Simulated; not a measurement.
Runs of the program on WSeS. The cell holds a slab with vacuum, 6 atoms: a = 3.248 Å, b = 3.248 Å, c = 22.773 Å, α = 90.00°, β = 90.00°, γ = 120.00°.

| task | level | potentials or basis | k mesh | cutoff (eV) | smearing | basis error allowed | mesh quality | gap on the mesh (eV) | largest force (eV/Å) |
| --- | --- | --- | --- | --- | --- | --- | --- | --- | --- |
| single point | PBEsol | all-electron LAPW, scalar-relativistic | 9 × 9 × 2 | 315 | fermi-dirac 0.05 eV | 0.001 eV/atom | not flagged | 0.79 | 0.12 |
| single point | PBEsol | all-electron LAPW, scalar-relativistic | 5 × 5 × 2 | 290 | fermi-dirac 0.03 eV | 0.002 eV/atom | coarse | 1.59 | (a) |
| band structure | LDA | all-electron LAPW, scalar-relativistic | 9 × 9 × 2 | 290 | fermi-dirac 0.05 eV | 0.002 eV/atom | not flagged | 0.80 | 0.39 |
| band structure | PBEsol | all-electron LAPW, scalar-relativistic | 9 × 9 × 2 | 290 | fermi-dirac 0.05 eV | 0.002 eV/atom | not flagged | 0.79 | 0.12 |
| phonons | PBEsol | all-electron LAPW, scalar-relativistic | 9 × 9 × 2 | 315 | fermi-dirac 0.05 eV | 0.002 eV/atom | not flagged | 0.79 | 0.12 |
| dielectric tensor | PBEsol | all-electron PAW datasets made for the crystal | 9 × 9 × 2 | 360 | fixed | - | not flagged | 0.79 | - |

Alike in all rows: no spin polarisation; cell as given.

Estimate the missing entries.

(a) 0.13.

Caveats: some runs use coarse meshes; spin-orbit coupling is left out, which moves the levels of the heavy elements.

A k mesh can miss the band edges, and the runs leave out spin-orbit coupling on Se, W.

Not every run made on this cell is shown here.

Time and hardware: 6 timed runs behind this needed 20 s to 15 min of wall time each (median 3.1 min), on 4 threads of Arm Neoverse V1 or Intel Xeon 6975P-C (Granite Rapids). Among them: PBEsol single point (2 runs, 6 atoms), 20 s to 2.3 min each; LDA band structure (6 atoms), 3.1 min; PBEsol band structure (6 atoms), 3.2 min; PBEsol phonon run, 15 min. This isn't a like-for-like benchmark. The hosts were shared, so the times are rough. The program was a development build.
